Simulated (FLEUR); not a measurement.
AlP under changes of volume

One of the cells (20.246 Å³/atom); the others are scaled copies at fixed shape and fractional positions:

```
CELL_PARAMETERS angstrom
0.00000 2.72550 2.72550
2.72550 0.00000 2.72550
2.72550 2.72550 0.00000
ATOMIC_POSITIONS crystal
P 0.75000 0.75000 0.75000
Al 0.00000 0.00000 0.00000
```

- Program: FLEUR MaX-R8.1 (later development tree)
- Functional: LDA
- Potentials or basis: all-electron
- Basis: FLAPW
- Kmax: 4.9 1/bohr
- k mesh: 8 × 8 × 8
- Occupations: fermi-dirac, width 0.05 eV
- Spin: no spin polarisation

```csv
volume (Å³/atom),energy over the lowest point (meV/atom),gap on the mesh (eV)
19.031,?,?
19.436,4.71,1.36
20.246,0.00,1.44
21.056,12.76,1.51
21.461,24.64,1.54
```

Problem. What does the run at 19.031 Å³/atom give?

Solution. Energy over the lowest point 14.84 meV/atom; gap on the mesh 1.32 eV.

Worked out: A Birch-Murnaghan fit of order 2 (a polynomial in V^(-2/3)) to the other rows has its minimum at 20.04 Å³/atom with B0 = V·E''(V) = 90 GPa. It gives 14.79 meV/atom at 19.031 Å³/atom, against the run's 14.84. A straight line through the other rows of the gap, of slope 1.82 eV per unit of ln V, extrapolates to 1.32 eV, against the run's 1.32.

Energies are extrapolated to zero smearing.

A mesh can miss the band edges.

Timing: 5 timed runs behind this (LDA equation of state; inputs of 2 atoms) took 2.3 to 3 min of wall time each (median 2.5 min), on one thread of Arm Neoverse N1. Launch command: `inpgen -f crystal.txt -profile fastHighL; fleur_MPI`. The hosts were shared, so the times are rough.
